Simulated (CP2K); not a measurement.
Runs of CP2K 2026.2 on BeSe. It takes space group F-43m (No. 216, cubic). The conventional cell has a = 5.070 Å, b = 5.070 Å, c = 5.070 Å, α = 90.00°, β = 90.00°, γ = 90.00°. Se (site symmetry -43m) is surrounded by 4 Be at 2.20 Å. Around Be (site symmetry -43m) lie 4 Se at 2.20 Å. 

```csv
level,potentials or basis,smearing,EPS_DEFAULT,NGRIDS,points a segment of the path (NPOINTS),bands added on the path,CUTOFF of the grids,gap on the mesh (eV),pressure (GPa)
LDA,"GTH_POTENTIALS Se GTH-PADE-q6, Be GTH-PADE-q4; TZVP-MOLOPT-PBE-GTH basis",fermi-dirac 0.0259 eV,1.0E-9,4,10,4,850 Ry,3.35,2.3
PBEsol,"POTENTIAL_UZH Se GTH-PBE-q6, Be GTH-PBE-q4; TZVP-MOLOPT-PBE-GTH basis",fermi-dirac 0.01 eV,1.0E-9,4,6,2,850 Ry,3.33,(a)
TB-mBJ,"POTENTIAL_UZH Se GTH-PBE-q6, Be GTH-PBE-q4; TZVP-MOLOPT-PBE-GTH basis",fermi-dirac 0.05 eV,1.0E-9,4,6,6,1250 Ry,3.82,-
r2SCAN,"POTENTIAL_UZH Se GTH-SCAN-q6, Be GTH-SCAN-q4; TZVP-MOLOPT-SCAN-GTH basis",fermi-dirac 0.0259 eV,1.0E-10,5,6,2,1250 Ry,(b),5.9
```

Alike in all rows: task band structure; no spin polarisation; cell as given; k mesh 9 × 9 × 9.

**Question.** Fill in the values left out.

**Answer.** (a) 5.6; (b) 4.04.

Caveats: the basis of atomic orbitals isn't converged, which shifts pressures, moduli and gaps; the potentials were made for another functional, which shifts forces and pressure (some runs); this is a model potential without an energy functional, so only levels have meaning (some runs).

A k mesh can miss the band edges, and the runs leave out spin-orbit coupling on Se.

Runs at the PBE level aren't shown here.

Wall time of the runs with 2 atoms in the input: LDA band structure, 16 s; PBEsol band structure, 16 s; r2SCAN band structure, 30 s; TB-mBJ band structure, 54 s. They ran on one thread of Intel Xeon 6975P-C (Granite Rapids). Launch command: `OMP_NUM_THREADS=1 cp2k.psmp -i bese_bands.inp -o bese_bands.out`. Each time covers all that its run computed. The hosts were shared with other jobs.
